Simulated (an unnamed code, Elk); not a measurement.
# Core levels of SbAs

```
Sb As
1.0
     2.01275    1.16206    3.61233
    -2.01275    1.16206    3.61233
     0.00000   -2.32412    3.61233
Sb As
1 1
Direct
  0.50000 0.50000 0.50000
  0.00000 0.00000 0.00000
```

Atom numbers follow the list: Sb1, As2.

The cell is COD entry 9001315, as deposited and not checked against the literature; nothing was relaxed.

Level of theory: DFT, PBE, all-electron APW+lo, Dirac cores, scalar-relativistic bands in Elk 11.2.3 with local patches.

Settings: a Γ-centred 10×10×10 k mesh, Fermi–Dirac smearing of 0.0272 eV, R·Kmax = 8 on the mean sphere radius, lmax = 10, no spin polarisation; the unnamed code's LAPW agrees with Elk's plain run of this crystal in finding no gap (where the two part, Elk's levels and gaps are left out).

Levels are Kohn–Sham eigenvalues in eV below the Fermi level. Cores are solved by the Dirac equation on point nuclei, without Breit or QED terms; the bands are scalar-relativistic. These are initial-state values: measured binding energies are usually larger (except deep s levels of the heaviest atoms), while splittings and shifts carry over better.

As2 (sphere radius 2.40 bohr, 31.36 e inside): 1s 11710.9, 2s 1481.16, 2p1/2 1322.75, 2p3/2 1286.19, 3s 185.26, 3p1/2 132.05, 3p3/2 127.03

Problem. List the core levels of Sb1.

Solution. 1s 30281.1, 2s 4602.9, 2p1/2 4305.8, 2p3/2 4054.0, 3s 899.05, 3p1/2 777.64, 3p3/2 731.17, 3d3/2 516.87, 3d5/2 507.21, 4s 144.47, 4p1/2 103.42, 4p3/2 94.83.

Problem. What are the spin–orbit splittings of the core shells of Sb1?

Solution. 2p 251.8 eV, 3p 46.5 eV, 3d 9.7 eV, 4p 8.6 eV.

Shifts from these values (positive: deeper below the Fermi level) under changes of the run:

```
                 change  Sb1 1s (eV)  Sb1 4p3/2 (eV)  As2 1s (eV)  As2 3p3/2 (eV)
volume scaled by 0.9405        +0.03           +0.05        +0.06           +0.08
  volume scaled by 0.97        +0.01           +0.03        +0.03           +0.04
      functional PBEsol            ?           -0.22        -9.47           -0.22
      functional revPBE        +1.21           +0.08            ?           +0.07
  volume scaled by 1.06        -0.02           -0.04        -0.05           -0.07
  volume scaled by 1.03        -0.01           -0.02        -0.03           -0.04
```

Problem. Fill in "As2 1s (eV)" for the row "functional revPBE".

Solution. +0.83.

Problem. Give the missing entry: row "functional PBEsol", column "Sb1 1s (eV)".

Solution. -15.67.

Wall time of the runs with 2 atoms in the input: unnamed code, 32 s. They ran on one thread of Arm Neoverse N1 or Intel Xeon Platinum 8488C (Sapphire Rapids), where recorded. Some hosts were shared, so the times are rough. The unnamed code was a development build.
